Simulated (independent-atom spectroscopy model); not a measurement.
## AgBiO₃: microprobe k-ratios

Material: AgBiO₃, density 8.185 g/cm³ (from a cell in the Crystallography Open Database). Simulated microprobe data: single-scattering Monte Carlo (8000 tracks, Dirac elastic cross sections, Joy-Luo stopping), k-ratios against notional pure-element standards, absorption on the way out, no fluorescence or Coster-Kronig feeding. H to Be give no line. Absorption of lines under 1 keV comes from tables that are poor there, so their k-ratios are uncertain by tens of per cent; lines near an edge of the matrix are ill-defined too.

Input settings:

```yaml
task: "epma"
elements: ["Ag", "Bi", "O"]
counts: [1, 1, 3]
density: 8.185   # g/cm^3
beam_energy: 20.0   # keV
take_off_angle: 52.5   # deg
```

Beam 20 keV at normal incidence, take-off angle 52.5°.

| line | mass share (%) | k-ratio | k / mass fraction | escaping fraction | mean depth (nm) |
| --- | --- | --- | --- | --- | --- |
| Ag Lα | 29.6 | 0.233 | 0.79 | 0.66 | 330 |
| Bi Mα | 57.3 | 0.528 | 0.92 | 0.77 | 340 |
| O Kα | 13.2 | 0.0355 | 0.27 | 0.12 | 380 |

Run: 2.6 s of CPU time on 1 thread of Intel(R) Xeon(R) Processor @ 2.60GHz (shared host), peak memory 0.87 GiB. The time includes the standards where they had not yet been cached.
